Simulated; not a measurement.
**BeCo: changes ranked by their effect on the pressure**

```yaml
crystal:
  lattice:
    - [2.60600, 0.00000, 0.00000]
    - [0.00000, 2.60600, 0.00000]
    - [0.00000, 0.00000, 2.60600]
  atoms:
    - { symbol: Be, position: [0.00000, 0.00000, 0.00000] }
    - { symbol: Co, position: [0.50000, 0.50000, 0.50000] }
```

Atoms are numbered in the order listed.

The cell comes from COD entry 9008806, which wasn't checked; take it as a given geometry.

The magnetic state is the one reached from the start moments; no search over orders was made, so it needn't be the ground state.

The calculation used DFT, PBE, all-electron LAPW, scalar-relativistic.

Numerical set-up: a Γ-centred 14×14×14 k mesh, Fermi–Dirac smearing of 0.05 eV, basis error target 0.5 meV/atom, spin-polarised from start moments Co2 2 μB.

In this reference run the pressure is -3.0 GPa (positive in compression). Each change below is made alone, on the same k mesh, with fractional coordinates held unless an atom is moved; x, y and z are the Cartesian axes.

(1) Order the changes by the shift of the pressure, most negative first.
A. x and y strained by -1.5 %, z held
B. functional pbesol
C. no spin polarisation
D. z strained by -1 % at fixed volume
E. volume scaled by 0.975
F. functional r2scan

Answers

(1) B (-6.1 GPa), F (-4.2 GPa), C (-0.4 GPa), D (0.0 GPa), E (+5.0 GPa), A (+6.0 GPa).

Timing: 7 timed runs behind this (inputs of 2 atoms) took 17 to 88 s of wall time each (median 43 s), on one thread (processor not recorded). The program was a development build.
